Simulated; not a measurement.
A plane-wave DFT run (scalar-relativistic PAW potentials unless the input names others): input and command.

```yaml
crystal:
  lattice:
    - [0.0, 2.77315, 2.77315]
    - [2.77315, 0.0, 2.77315]
    - [2.77315, 2.77315, 0.0]
  atoms:
    - { symbol: Ag, position: [0.5, 0.5, 0.5] }
    - { symbol: Cl, position: [0.0, 0.0, 0.0] }
basis:
  ecutwfc: 420
kpoints:
  mp_grid: { grid: [8, 8, 8] }
hamiltonian:
  xc: pbesol
  pseudopotentials: { kind: nc }
scf:
  occupations: { method: gaussian, width: 0.02 }
  max_iter: 75
output:
  forces: true
  eigenvalues: true
  stress: true
relax:
  adjacent_minimum: "off"
  f_tol: 0.005
  max_steps: 80
  cell: { stress_tol: 0.05 }
magnetization:
  spin_polarized: true
  spin_orbit: true
```

```bash
dft run input.yaml --threads 4 --pin off --max-ram 9216MiB --backend cpu --events-out ev --progress --plain --runs-dir out
```

What will the program do with this input?

The program refuses it, because of spin-orbit coupling on scalar files and without noncollinear: true (magnetization: not typed → {"spin_polarized": true, "spin_orbit": true}; hamiltonian.pseudopotentials: not typed → {"kind": "nc"}). Without those keys it is accepted.

Abridged log:
```
Error: 2 input errors — fix all and re-run
  1. inconsistent input (magnetization.spin_orbit, magnetization.noncollinear): true requires noncollinear: true — spin–orbit coupling acts on 2-spinor wavefunctions; set both flags
  2. inconsistent input (magnetization.spin_orbit, hamiltonian.pseudopotentials.kind): true requires a fully-relativistic hamiltonian.pseudopotentials.kind (nc_fr or paw_fr), or kind: all_electron without datasets and paw, which then solves Dirac's equation on LAPW. paw_fr resolves this project's PAW files (source: dft) by j as it reads them
```